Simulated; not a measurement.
# Computed properties of ZrS

```xyz
4
Lattice="3.5877 0.0000 0.0000 0.0000 3.5877 0.0000 0.0000 0.0000 5.5991" Properties=species:S:1:pos:R:3 pbc="T T T"
Zr    0.0000    1.7939    4.5736
Zr    1.7939    0.0000    1.0254
S     0.0000    1.7939    1.6905
S     1.7939    0.0000    3.9086
```

Atom numbers follow the list: Zr1, Zr2, S3, S4.

Structure from Materials Project entry mp-7859 (possibly hypothetical), not relaxed further.

Methods: DFT, PBE, all-electron LAPW, scalar-relativistic; DFT, PBE, PAW with the program's default frozen-core files, scalar-relativistic.

For LAPW: a Γ-centred 10×10×7 k mesh, Fermi–Dirac smearing of 0.05 eV, basis error target 1 meV/atom, no spin polarisation. PAW takes a cutoff of 420 eV at this cell. The runs share mesh, smearing and spin set-up. Values come from LAPW unless marked.

```json
{
  "Volume per atom": "18.02 Å³",
  "Pressure at this cell": "1.0 kbar"
}
```

Task: Give the computed value. Löwdin charges (with 0.25 e of the cell spilling out of the atomic basis, so their sizes and signs hang on that basis).

Result: Zr1 0.35, S3 -0.22 e.

Task: Give the computed value. Bader charges (from the PAW run).

Result: Zr1 +1.38, S3 -1.38 e.

Task: Give the computed value. Band gap.

Result: none: bands cross the Fermi level, a metal.

Task: Largest force: what does the calculation give?

Result: 0.094 eV/Å on Zr1.

Task: Density of states at the Fermi level (0.2 eV bin): what does the calculation give?

Result: 3.24 states/eV per cell.

Task: Predict this quantity. Stress xx, yy, zz (compression positive).

Result: 0.56, 0.56, -0.83 GPa.

Of two timed runs behind this (inputs of 4 atoms), the shorter took 36 s of wall time and the longer 87 s, on one thread (processor not recorded). The program was a development build.
